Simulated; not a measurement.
TiNCl:

```xyz
6
Lattice="3.2580 0.0000 0.0000 0.0000 3.9370 0.0000 0.0000 0.0000 7.8030" Properties=species:S:1:pos:R:3 pbc="T T T"
Ti    1.6290    0.0000    7.0227
Ti    0.0000    1.9685    0.7803
Cl    0.0000    0.0000    5.2280
Cl    1.6290    1.9685    2.5750
N     0.0000    0.0000    0.3901
N     1.6290    1.9685    7.4128
```

Base run:

- Program: an electronic-structure code
- Functional: LDA
- Potentials or basis: built-in PAW
- Cutoff: 420 eV
- Density cutoff: 1680 eV
- k mesh: 8 × 7 × 4
- Occupations: fermi-dirac, width 0.05 eV
- Spin: no spin polarisation

Its results: band gap on the k mesh 0.53 eV, direct; pressure -5.1 GPa; largest force 0.804 eV/Å.

Q: After a change of settings the same cell gave: band gap on the k mesh 0.89 eV, direct; pressure 0.5 GPa; largest force 0.557 eV/Å. Which change was it?
A. k mesh from 8 × 7 × 4 to 8 × 6 × 4; occupations from fermi-dirac, width 0.05 eV to fixed; potential files from those of the base run to others of the same set
B. functional from LDA to r2SCAN; cutoff from 420 eV to 500 eV; density cutoff from 1680 eV to 2000 eV
C. functional from LDA to PBEsol

A: B.

r2SCAN gives the wider gap, since meta-GGAs in the generalised Kohn-Sham scheme recover part of the derivative discontinuity.

Caveats: the PAW data sets come from PBE, with cores solved anew for the run's functional, which leaves a small shift of forces and pressure.

Not every run made on this cell is shown here.

Time and hardware: 6 timed runs behind this (inputs of 6 atoms) took 3.9 s to 2.7 min of wall time each (median 69 s), on 2 threads of AMD EPYC 7R13 (Zen 3) or Intel Xeon at 2.5 GHz (Skylake/Cascade Lake), plus one NVIDIA H100 GPU for 2 of the runs. The hosts were shared, so the times are rough. The program was a development build.
